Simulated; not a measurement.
NMR crystallography of SO2: given against relaxed positions

Start: an entry of the Crystallography Open Database (COD).

Space group Aea2 (No. 41); a = 6.0700, b = 5.9400, c = 6.1400 Å.

| site | Wyckoff | site symmetry | x | y | z |
| --- | --- | --- | --- | --- | --- |
| S | 4a | ..2 | 0.0000 | 0.0000 | 0.0000 |
| O | 8b | 1 | 0.1400 | 0.6500 | 0.6180 |

One atom of each set is listed; the run and its k-mesh use a cell of 6 atoms with edges of 6.07, 4.27, 4.27 Å.

All values are calculated (DFT, PBE, plane waves and PAW, scalar-relativistic, 420 eV cutoff, Γ-centred 6×8×8 k-points, Fermi–Dirac smearing 0.01 eV), not measured.

The largest force at the start is 2.1 eV/Å. Relaxing the ions at fixed cell moves them by 0.026 Å at most (atom 2, S) and 0.022 Å rms. End positions:

S (0.0000, 0.0000, 0.9958)
O (0.1398, 0.6523, 0.6201)

```csv
site,moved (Å),first shell before,first shell after,V_zz before (10²¹ V/m²),η before
S,0.026,"2 O at 1.43 Å, angle 119°","2 O at 1.46 Å, angle 117°",-15.77,0.77
O,0.019,1 S at 1.43 Å,1 S at 1.46 Å,-10.29,0.18
```

Task: What are V_zz and η after the relaxation?

Result: 

```tsv
site	V_zz after	η after	change of V_zz
S	-15.63	0.62	+0.14
O	-10.93	0.06	-0.64
```

The largest change of V_zz is on O, from -10.29 to -10.93. In per cent, |V_zz| changes by -1 on S, +6 on O (all sites that start above 0.5).

Timing: of two timed runs behind this (inputs of 6 atoms), the shorter took 34 s of wall time and the longer 2.2 min, on one thread of Arm Neoverse V1. Launch command: `dft run input.yaml --threads 1 --pin off --max-ram 3072MiB --backend cpu --events-out ev --progress --plain --runs-dir out`. The hosts were shared, and the program was a development build.
